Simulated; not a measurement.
# Cu2WS4: one candidate structure

Where does Cu2WS4 go from the start given, structure listed in a database for this formula (P-42m, No. 111)?

Program: an electronic-structure code. Level of theory: DFT PBE, scalar-relativistic, plane waves, PAW. These are calculated values, not measurements.

## (1) Starting point

It takes space group P-42m (No. 111, tetragonal). Conventional cell: a = 5.414 Å, b = 5.414 Å, c = 5.484 Å, α = 90.00°, β = 90.00°, γ = 90.00°. Cu (site symmetry 222) is surrounded by 4 S at 2.31 Å. W (site symmetry -42m) is surrounded by 4 S at 2.23 Å. S (site symmetry m) is surrounded by 1 W at 2.23 Å and 2 Cu at 2.31 Å.

Coordinates:

```
CELL_PARAMETERS angstrom
5.41401 0.00000 0.00000
0.00000 5.41401 0.00000
0.00000 0.00000 5.48393
ATOMIC_POSITIONS crystal
Cu 0.00000 0.50000 0.00000
Cu 0.50000 0.00000 0.00000
W 0.00000 0.00000 0.00000
S 0.23815 0.76185 0.23519
S 0.76185 0.76185 0.76481
S 0.23815 0.23815 0.76481
S 0.76185 0.23815 0.23519
```

## (2) Quick check of gap, pressure and forces

input.yaml reads:

```yaml
crystal:
  lattice:
    - [5.41400866, 0.0, 0.0]
    - [0.0, 5.41400866, 0.0]
    - [0.0, 0.0, 5.48392859]
  atoms:
    - { symbol: Cu, position: [0.0, 0.5, 0.0], spin: 1.0 }
    - { symbol: Cu, position: [0.5, 0.0, 0.0], spin: 1.0 }
    - { symbol: W, position: [0.0, 0.0, 0.0] }
    - { symbol: S, position: [0.23815294, 0.76184706, 0.23519038] }
    - { symbol: S, position: [0.76184706, 0.76184706, 0.76480962] }
    - { symbol: S, position: [0.23815294, 0.23815294, 0.76480962] }
    - { symbol: S, position: [0.76184706, 0.23815294, 0.23519038] }
basis:
  ecutwfc: 420
kpoints:
  mp_grid: { grid: [4, 4, 4] }
hamiltonian:
  xc: pbe
scf:
  occupations: { method: gaussian, width: 0.1 }
  lower_state_search: "off"
output:
  forces: true
  stress: true
  eigenvalues: true
  populations: true
magnetization:
  spin_polarized: true
```

On the command line:

```bash
$ dft run input.yaml --threads 1 --pin off --max-ram 2560MiB --backend cpu --events-out ev --progress --plain --runs-dir out
```

The log of the run, shortened:

```text
[...]
SCF converged after 18 iterations
Magnetization: 0.0000 μB (38.0000 up, 38.0000 down)
Absolute magnetization: 0.0000 μB (∫|ρ↑−ρ↓|, with the PAW one-centre terms)
Spin contamination: 0.0000 ħ² per cell (⟨S²⟩ above its minimum at these occupations)
[...]
Free energy (F): -27246.663668 eV
[...]
E sigma→0 (E₀):  -27246.663668 eV
Fermi energy:    6.681193 eV
[...]
--- Forces (eV/Å), atoms counted from 1 ---
  atom   1  Cu     0.00000000     0.00000000     0.00000000
  atom   2  Cu    -0.00000000     0.00000000     0.00000000
  atom   3  W      0.00000000     0.00000000     0.00000000
  atom   4  S      0.12161515    -0.12161515     0.23919514
  atom   5  S     -0.12161515    -0.12161515    -0.23919514
  atom   6  S      0.12161515     0.12161515    -0.23919514
  atom   7  S     -0.12161515     0.12161515     0.23919514
[...]
--- Stress (GPa, compression-positive) ---
        2.122844       0.000000       0.000000
        0.000000       2.122844      -0.000000
        0.000000      -0.000000       1.979156
  P = ⅓ Tr σ = 2.0749 GPa (20.749 kbar)
--- Band table (eV; the first three rows and the last of 36) ---
[...]
--- Löwdin populations: 7 sites ---
  site symbol       q [e]    m [muB]
     0     Cu     18.2876    -0.0000
     1     Cu     18.2876    -0.0000
     2      W     13.4260     0.0000
     3      S      6.3505    -0.0000
     4      S      6.3505    -0.0000
     5      S      6.3505    -0.0000
     6      S      6.3505    -0.0000
  spilling = 0.007852 (of n_electrons = 76.000000)
```

It took 58 s on 1 thread of Arm Neoverse V1, shared host; peak memory 0.47 GiB.

By site:

| atom | Löwdin electrons |
| --- | --- |
| Cu1 | 18.29 |
| Cu2 | 18.29 |
| W3 | 13.43 |
| S4 | 6.35 |
| S5 | 6.35 |
| S6 | 6.35 |
| S7 | 6.35 |

The Löwdin counts miss 0.60 of the 76 electrons, which the atomic orbitals do not span, so they are no charges.

From the probe: pressure 2.1 GPa, largest force 0.29 eV/Å, gap on this mesh 1.44 eV. The gap decides the next run's mesh: 6×6×6 points and a smearing of 0.02 eV.

(Continued in part 2 of 3.)
